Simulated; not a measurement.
All-electron card of ScFe2

```
Sc Fe
1.0
     0.00000    3.51950    3.51950
     3.51950    0.00000    3.51950
     3.51950    3.51950    0.00000
Sc Fe
2 4
Cartesian
  3.5195 3.5195 3.5195
  5.2792 5.2792 5.2792
  0.8799 0.8799 0.8799
  0.8799 2.6396 2.6396
  2.6396 2.6396 0.8799
  2.6396 0.8799 2.6396
```

Atoms are numbered in the order listed.

The geometry is COD entry 1523284, unchecked; take it as a test cell.

Other magnetic orders may lie lower; this is the state that the run reached.

Methods: DFT, PBE, all-electron LAPW, scalar-relativistic; DFT, PBE, PAW with the program's default frozen-core files, scalar-relativistic; DFT, PBE, all-electron PAW with datasets made for the crystal, scalar-relativistic.

For LAPW: a Γ-centred 7×7×7 k mesh, Fermi–Dirac smearing of 0.05 eV, basis error target 0.5 meV/atom, spin-polarised from start moments Fe3 3, Fe4 3, Fe5 3, Fe6 3 μB. PAW takes a cutoff of 420 eV at this cell. The crystal-made all-electron datasets (AE datasets) take a cutoff of 300 eV at this cell. The runs share mesh, smearing and spin set-up. Values come from LAPW unless marked.

```yaml
Löwdin_charges_with_1.02_e_of_the_cell_spilling_out_of_the_atomic_basis_so_their_sizes_and_signs_hang_on_that_basis: Sc1 0.18, Fe3 0.16 e
Volume_per_atom: 14.53 Å³
```

(1) Predict this quantity. Bader charges (from the PAW run).

(2) Band gap: what does the calculation give?

(3) Contact hyperfine fields (crystal-made datasets): what does the calculation give?

(4) Give the computed value. Pressure at this cell.

(5) Moments in the spheres: what does the calculation give?

(6) Give the computed value. Moment of the cell.

(7) Predict this quantity. Density of states at the Fermi level (0.2 eV bin).

Results:

(1) Sc1 +1.36, Fe3 -0.68 e.

(2) none: bands cross the Fermi level, a metal.

(3) Sc1 -15.8, Fe3 -16.8 T, core polarisation included, positive along the moment of the spin-up electrons.

(4) -4.38 GPa.

(5) Sc1 -0.39, Fe3 1.83 μB.

(6) 5.66 μB.

(7) 5.30 states/eV per cell.

Timing: 3 timed runs behind this (inputs of 6 atoms) took 29 to 76 s of wall time each, on 2 threads (processor not recorded). The program was a development build.
